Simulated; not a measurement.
TaO₂: how the energy converges with the cutoff

TaO₂, P1, a = 5.022 Å, b = 4.949 Å, c = 2.894 Å, α, β, γ = 90.8°, 89.5°, 90.2°. The program: r2SCAN, PAW, cutoff varied, Γ-centred 6×6×10 mesh on 6 atoms, Gaussian smearing 0.10 eV; no spin polarisation. Single points at one geometry with displaced atoms, the cutoff alone changed; ΔE is the energy at zero smearing over the run at 600 eV. The runs up to 350 eV lie under the cutoff recommended for these PAW datasets.

| cutoff (eV) | ΔE (meV/atom) |
| --- | --- |
| 200 | 4410.49 |
| 250 | 1169.61 |
| 300 | 283.25 |
| 350 | ? |
| 500 | 2.53 |

Question: Assume ΔE falls exponentially with the cutoff, fit y = ln ΔE against x, the cutoff in eV, to the other rows, and predict the missing value.

Answer: y = 8.392, 7.064, 5.646, 0.928. Means x = 312.5, y = 5.5075; Σ(Δx)² = 51875, ΣΔxΔy = -1282; the slope is their ratio. y = 13.23 − 0.02472 x, a factor of ten per 93 eV. At 350 eV this gives ΔE = 97.32 meV/atom. The run gave 55.88, a ratio of 1.74. Between neighbouring rows the decay runs from a factor of ten per 71 eV to one per 112 eV, so one exponential is only a rough guide. The reference at 600 eV isn't the complete basis: by the fit it lies 0.20 meV/atom above it, and every ΔE is lowered by that much, or by more if the decay slows beyond the rows, as it often does.

8 further runs of this set didn't finish or converge.

Cost: 6 runs of about 3.9 core-minutes in all, on Oxide Virtual Turin-like Processor (Zen 5) (shared hosts).